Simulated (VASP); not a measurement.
# InTe (Fm-3m) in VASP: notebook, part 2 of 2

VASP 6.6.1.

### 4 Band structure, PBEsol

File POSCAR:

```
InTe
1.0
    0.0000000000      3.0800000000      3.0800000000
    3.0800000000      0.0000000000      3.0800000000
    3.0800000000      3.0800000000      0.0000000000
Te In
1 1
Direct
    0.5000000000      0.5000000000      0.5000000000
    0.0000000000      0.0000000000      0.0000000000
```

File INCAR.step1:

```
SYSTEM = InTe
ALGO     = Normal         ! electronic algorithm
EDIFF    = 1E-7           ! SCF threshold, eV
ENCUT    = 520            ! plane-wave cutoff, eV
GGA      = PS             ! functional
ISIF     = 2              ! what is computed and relaxed
ISMEAR   = -1             ! smearing method
LASPH    = .TRUE.         ! aspherical terms in the spheres
LCHARG   = .TRUE.         ! write CHGCAR
LREAL    = .FALSE.        ! projectors in reciprocal space
LWAVE    = .FALSE.        ! write WAVECAR
NELM     = 80             ! most SCF steps
PREC     = Accurate       ! precision mode
SIGMA    = 0.05           ! smearing width, eV
```

File KPOINTS.step1:

```
k-points
0
G
  8 8 8
  0 0 0
```

File INCAR.step2:

```
SYSTEM = InTe
ALGO     = Normal         ! electronic algorithm
EDIFF    = 1E-7           ! SCF threshold, eV
ENCUT    = 520            ! plane-wave cutoff, eV
GGA      = PS             ! functional
ICHARG   = 11             ! starting density
ISIF     = 2              ! what is computed and relaxed
ISMEAR   = 0              ! smearing method
LASPH    = .TRUE.         ! aspherical terms in the spheres
LCHARG   = .FALSE.        ! write CHGCAR
LREAL    = .FALSE.        ! projectors in reciprocal space
LWAVE    = .FALSE.        ! write WAVECAR
NELM     = 80             ! most SCF steps
PREC     = Accurate       ! precision mode
SIGMA    = 0.05           ! smearing width, eV
```

File KPOINTS.step2:

```
path GXWKGLUWLK,UX
15
line-mode
reciprocal
 0.0000000000  0.0000000000  0.0000000000  G
 0.5000000000  0.0000000000  0.5000000000  X

 0.5000000000  0.0000000000  0.5000000000  X
 0.5000000000  0.2500000000  0.7500000000  W

 0.5000000000  0.2500000000  0.7500000000  W
 0.3750000000  0.3750000000  0.7500000000  K

 0.3750000000  0.3750000000  0.7500000000  K
 0.0000000000  0.0000000000  0.0000000000  G

 0.0000000000  0.0000000000  0.0000000000  G
 0.5000000000  0.5000000000  0.5000000000  L

 0.5000000000  0.5000000000  0.5000000000  L
 0.6250000000  0.2500000000  0.6250000000  U

 0.6250000000  0.2500000000  0.6250000000  U
 0.5000000000  0.2500000000  0.7500000000  W

 0.5000000000  0.2500000000  0.7500000000  W
 0.5000000000  0.5000000000  0.5000000000  L

 0.5000000000  0.5000000000  0.5000000000  L
 0.3750000000  0.3750000000  0.7500000000  K

 0.6250000000  0.2500000000  0.6250000000  U
 0.5000000000  0.0000000000  0.5000000000  X
```

Potentials or basis: VASP PAW PBE potentials, release 64 (Te, In_d).

Command:

```bash
$ cat potpaw_PBE.64/Te/POTCAR potpaw_PBE.64/In_d/POTCAR > POTCAR
$ cp INCAR.step1 INCAR
$ cp KPOINTS.step1 KPOINTS
$ mpirun -np 1 vasp_std > vasp.out
$ cp INCAR.step2 INCAR
$ cp KPOINTS.step2 KPOINTS
$ mpirun -np 1 vasp_std > vasp.out
```

Results (log left out):

```yaml
Band_gap_along_the_path: none (metal or under the smearing width)
```

Levels at the corners of the path, in eV from the Fermi level:
```csv
point,band 6,band 7,band 8,band 9,band 10,band 11,band 12,band 13
Γ,-12.73,-2.35,-1.71,-1.71,-1.71,5.20,5.20,5.22
X,-10.92,-5.38,-4.13,-3.37,-3.37,2.59,6.80,6.80
X,-10.92,-5.38,-4.13,-3.37,-3.37,2.59,6.80,6.80
W,-10.93,-5.61,-4.55,-4.55,0.25,2.45,5.15,5.15
W,-10.93,-5.61,-4.55,-4.55,0.25,2.45,5.15,5.15
K,-10.99,-5.85,-4.94,-2.84,-1.54,3.88,4.65,5.68
K,-10.99,-5.85,-4.94,-2.84,-1.54,3.88,4.65,5.68
Γ,-12.73,-2.35,-1.71,-1.71,-1.71,5.20,5.20,5.25
Γ,-12.73,-2.35,-1.71,-1.71,-1.71,5.20,5.20,5.24
L,-11.55,-7.11,-1.45,-1.45,0.97,1.84,1.84,2.01
L,-11.55,-7.11,-1.45,-1.45,0.97,1.84,1.84,2.01
U,-10.99,-5.85,-4.94,-2.84,-1.54,3.88,4.65,5.68
U,-10.99,-5.85,-4.94,-2.84,-1.54,3.88,4.65,5.68
W,-10.93,-5.61,-4.55,-4.55,0.25,2.45,5.15,5.15
W,-10.93,-5.61,-4.55,-4.55,0.25,2.45,5.15,5.15
L,-11.55,-7.11,-1.45,-1.45,0.97,1.84,1.84,2.01
L,-11.55,-7.11,-1.45,-1.45,0.97,1.84,1.84,2.01
K,-10.99,-5.85,-4.94,-2.84,-1.54,3.88,4.65,5.68
U,-10.99,-5.85,-4.94,-2.84,-1.54,3.88,4.65,5.68
X,-10.92,-5.38,-4.13,-3.37,-3.37,2.59,6.80,6.80
```

Caveat: the log is that of the step along the path at fixed density, whose energy, stress, charges and moments have no meaning; the PAW data sets were made with another functional, which shifts forces and pressure a little; spin-orbit coupling is left out, which moves the levels of the heavy elements.

### 5 Band structure, PBE

File INCAR:

```
SYSTEM = InTe
  ALGO = Normal
  EDIFF = 1E-6
  ENCUT = 520
  GGA = PE
  ISIF = 2
  ISMEAR = -1
  LASPH = .TRUE.
  LCHARG = .FALSE.
  LREAL = .FALSE.
  LWAVE = .FALSE.
  NELM = 100
  PREC = Accurate
  SIGMA = 0.05
```

File KPOINTS:

```
k-points
0
G
  8 8 8
  0 0 0
```

POSCAR is that of step 4.

File KPOINTS_OPT:

```
path GXWKGLUWLK,UX
10
line-mode
reciprocal
 0.0000000000  0.0000000000  0.0000000000  G
 0.5000000000  0.0000000000  0.5000000000  X

 0.5000000000  0.0000000000  0.5000000000  X
 0.5000000000  0.2500000000  0.7500000000  W

 0.5000000000  0.2500000000  0.7500000000  W
 0.3750000000  0.3750000000  0.7500000000  K

 0.3750000000  0.3750000000  0.7500000000  K
 0.0000000000  0.0000000000  0.0000000000  G

 0.0000000000  0.0000000000  0.0000000000  G
 0.5000000000  0.5000000000  0.5000000000  L

 0.5000000000  0.5000000000  0.5000000000  L
 0.6250000000  0.2500000000  0.6250000000  U

 0.6250000000  0.2500000000  0.6250000000  U
 0.5000000000  0.2500000000  0.7500000000  W

 0.5000000000  0.2500000000  0.7500000000  W
 0.5000000000  0.5000000000  0.5000000000  L

 0.5000000000  0.5000000000  0.5000000000  L
 0.3750000000  0.3750000000  0.7500000000  K

 0.6250000000  0.2500000000  0.6250000000  U
 0.5000000000  0.0000000000  0.5000000000  X
```

Potentials or basis: VASP PAW PBE potentials, release 54 (Te, In_d).

Command:

```bash
$ cat potpaw_PBE.54/Te/POTCAR potpaw_PBE.54/In_d/POTCAR > POTCAR
$ mpirun -np 1 vasp_std > vasp.out
```

The run converged. Its results:

```yaml
Free_energy: -6.2517 eV
Pressure: 3.0 GPa
Band_gap_along_the_path: none (metal or under the smearing width)
```

Levels at the corners of the path, in eV from the Fermi level:
```csv
point,band 8,band 9,band 10,band 11,band 12,band 13
Γ,-1.74,-1.74,-1.74,5.22,5.22,5.24
X,-4.11,-3.38,-3.38,2.66,6.82,6.82
X,-4.11,-3.38,-3.38,2.66,6.82,6.82
W,-4.55,-4.55,0.23,2.48,5.20,5.20
W,-4.55,-4.55,0.23,2.48,5.20,5.20
K,-4.93,-2.85,-1.53,3.92,4.65,5.71
K,-4.93,-2.85,-1.53,3.92,4.65,5.71
Γ,-1.74,-1.74,-1.74,5.22,5.22,5.39
Γ,-1.74,-1.74,-1.74,5.22,5.22,5.23
L,-1.48,-1.48,1.03,1.85,1.85,2.03
L,-1.48,-1.48,1.03,1.85,1.85,2.03
U,-4.93,-2.85,-1.53,3.92,4.65,5.71
U,-4.93,-2.85,-1.53,3.92,4.65,5.71
W,-4.55,-4.55,0.23,2.48,5.20,5.20
W,-4.55,-4.55,0.23,2.48,5.20,5.20
L,-1.48,-1.48,1.03,1.85,1.85,2.03
L,-1.48,-1.48,1.03,1.85,1.85,2.03
K,-4.93,-2.85,-1.53,3.92,4.65,5.71
U,-4.93,-2.85,-1.53,3.92,4.65,5.71
X,-4.11,-3.38,-3.38,2.66,6.82,6.82
```

Caveat: spin-orbit coupling is left out, which moves the levels of the heavy elements.

### 6 Band structure, PBE

File INCAR:

```
PREC = Accurate
ENCUT = 500
EDIFF = 1E-6
ISMEAR = -1
SIGMA = 0.05
LREAL = F
LASPH = T
NELM = 60
ALGO = Normal
ISIF = 2
LWAVE = F
LCHARG = F
GGA = PE
```

File KPOINTS:

```
regular mesh
0
Gamma
  8 8 8
```

POSCAR is that of step 5.

KPOINTS_OPT is that of step 5.

Potentials or basis: VASP PAW PBE potentials, release 54 (Te, In).

Command:

```bash
$ cat potpaw_PBE.54/Te/POTCAR potpaw_PBE.54/In/POTCAR > POTCAR
$ mpirun -np 1 vasp_std > vasp.out
```

OUTCAR:

```text
PREC = Accurate
   ENCUT = 500
   EDIFF = 1E-6
   ISMEAR = -1
   LREAL = F
   LASPH = T
   NELM = 60
   ISIF = 2
   GGA = PE

 ion  position               nearest neighbor table
   1  0.500  0.500  0.500-   2 3.08   2 3.08   2 3.08   2 3.08   2 3.08   2 3.08
   2  0.000  0.000  0.000-   1 3.08   1 3.08   1 3.08   1 3.08   1 3.08   1 3.08

  LATTYP: Found a face centered cubic cell.
 ALAT       =     6.1600000000

  Lattice vectors:

 A1 = (   0.0000000000,   3.0800000000,   3.0800000000)
[... 449 lines left out ...]

------------------------ aborting loop because EDIFF is reached ----------------------------------------

  FORCE on cell =-STRESS in cart. coord.  units (eV):
  Direction    XX          YY          ZZ          XY          YZ          ZX
  --------------------------------------------------------------------------------------
  -------------------------------------------------------------------------------------
  Total        1.1484027      1.1484027      1.1484027     -0.0000000      0.0000000     -0.0000000
  in kB       31.4863743     31.4863743     31.4863743     -0.0000000      0.0000000     -0.0000000
  external PRESSURE =      31.4863743 kB  Pullay stress =       0.0000000 kB

 VOLUME and BASIS-vectors are now :
 -----------------------------------------------------------------------------
  energy-cutoff  :      500.00
  volume of cell :       58.44
      direct lattice vectors                 reciprocal lattice vectors
     0.000000000  3.080000000  3.080000000    -0.162337662  0.162337662  0.162337662
     3.080000000  0.000000000  3.080000000     0.162337662 -0.162337662  0.162337662
     3.080000000  3.080000000  0.000000000     0.162337662  0.162337662 -0.162337662

 POSITION                                       TOTAL-FORCE (eV/Angst)
 -----------------------------------------------------------------------------------
      3.08000      3.08000      3.08000        -0.000000      0.000000      0.000000
      0.00000      0.00000      0.00000         0.000000     -0.000000     -0.000000
 -----------------------------------------------------------------------------------
    total drift:                                0.000000     -0.000000      0.000000

  FREE ENERGIE OF THE ION-ELECTRON SYSTEM (eV)
  ---------------------------------------------------
  free  energy   TOTEN  =        -6.2631327866 eV

  energy  without entropy=       -6.2521703691  energy(sigma->0) =       -6.25765158
```

OSZICAR:

```text
N       E                     dE             d eps       ncg     rms          rms(c)
DAV:   1     0.284317033909E+02    0.28432E+02   -0.32448E+03   464   0.815E+02
DAV:   2    -0.533156367981E+01   -0.33763E+02   -0.32995E+02   656   0.102E+02
[... 33 lines left out ...]
DAV:   4     0.805074612918E+02   -0.21997E+00      608
DAV:   5     0.805051525521E+02   -0.23087E-02      632
DAV:   6     0.805051108389E+02   -0.41713E-04      600
DAV:   7     0.805051092572E+02   -0.15817E-05      632
DAV:   8     0.805051091708E+02   -0.86381E-07      424
       N       E                     dE             ncg
DAV:   1     0.450837768732E+04   -0.32145E+04      208
DAV:   2     0.415161221387E+04   -0.35677E+03      312
DAV:   3     0.414092128172E+04   -0.10691E+02      288
DAV:   4     0.414084907779E+04   -0.72204E-01      352
DAV:   5     0.414084897501E+04   -0.10278E-03      304
DAV:   6     0.414084897472E+04   -0.29521E-06      352
```

What came out:

* Free energy: -6.2631 eV
* Pressure: 3.1 GPa
* Band gap along the path: none (metal or under the smearing width)

Levels at the corners of the path, in eV from the Fermi level:
| point | band 3 | band 4 | band 5 | band 6 | band 7 | band 8 |
| --- | --- | --- | --- | --- | --- | --- |
| Γ | -1.75 | -1.75 | -1.75 | 5.23 | 5.23 | 5.24 |
| X | -4.10 | -3.39 | -3.39 | 2.64 | 6.82 | 6.82 |
| X | -4.10 | -3.39 | -3.39 | 2.64 | 6.82 | 6.82 |
| W | -4.56 | -4.56 | 0.23 | 2.48 | 5.17 | 5.17 |
| W | -4.56 | -4.56 | 0.23 | 2.48 | 5.17 | 5.17 |
| K | -4.95 | -2.87 | -1.54 | 3.91 | 4.65 | 5.70 |
| K | -4.95 | -2.87 | -1.54 | 3.91 | 4.65 | 5.70 |
| Γ | -1.75 | -1.75 | -1.75 | 5.23 | 5.23 | 5.23 |
| Γ | -1.75 | -1.75 | -1.75 | 5.23 | 5.23 | 5.23 |
| L | -1.51 | -1.51 | 1.02 | 1.85 | 1.85 | 2.04 |
| L | -1.51 | -1.51 | 1.02 | 1.85 | 1.85 | 2.04 |
| U | -4.95 | -2.87 | -1.54 | 3.91 | 4.65 | 5.70 |
| U | -4.95 | -2.87 | -1.54 | 3.91 | 4.65 | 5.70 |
| W | -4.56 | -4.56 | 0.23 | 2.48 | 5.17 | 5.17 |
| W | -4.56 | -4.56 | 0.23 | 2.48 | 5.17 | 5.17 |
| L | -1.51 | -1.51 | 1.02 | 1.85 | 1.85 | 2.04 |
| L | -1.51 | -1.51 | 1.02 | 1.85 | 1.85 | 2.04 |
| K | -4.95 | -2.87 | -1.54 | 3.91 | 4.65 | 5.70 |
| U | -4.95 | -2.87 | -1.54 | 3.91 | 4.65 | 5.70 |
| X | -4.10 | -3.39 | -3.39 | 2.64 | 6.82 | 6.82 |

Caveat: spin-orbit coupling is left out, which moves the levels of the heavy elements.

### 7 Overview

| level | potentials or basis | spin | k mesh | cutoff (eV) | further INCAR settings | pressure (GPa) |
| --- | --- | --- | --- | --- | --- | --- |
| LDA | VASP PAW LDA potentials, release 64 (Te, In_d) | off | 8 × 8 × 8 | 520 | ALGO = Fast; EDIFF = 1e-07 | - |
| LDA | VASP PAW LDA potentials, release 64 (Te, In_d) | SOC, no magnetisation | 6 × 6 × 6 | 520 | ALGO = Normal; EDIFF = 1e-06 | -1.2 |
| PBEsol | VASP PAW PBE potentials, release 64 (Te, In_d) | off | 8 × 8 × 8 | 520 | ALGO = Normal; EDIFF = 1e-07 | - |
| PBE | VASP PAW PBE potentials, release 54 (Te, In_d) | off | 8 × 8 × 8 | 520 | ALGO = Normal; EDIFF = 1e-06 | 3.0 |
| PBE | VASP PAW PBE potentials, release 54 (Te, In) | off | 8 × 8 × 8 | 500 | ALGO = Normal; EDIFF = 1e-06 | 3.1 |

Alike in all rows: task band structure; cell as given; smearing fermi-dirac 0.05 eV.

Caveats: spin-orbit coupling is left out, which moves the levels of the heavy elements (some runs); the PAW data sets were made with another functional, which shifts forces and pressure a little (some runs).

Absolute energies hang on the potentials; compare differences alone.
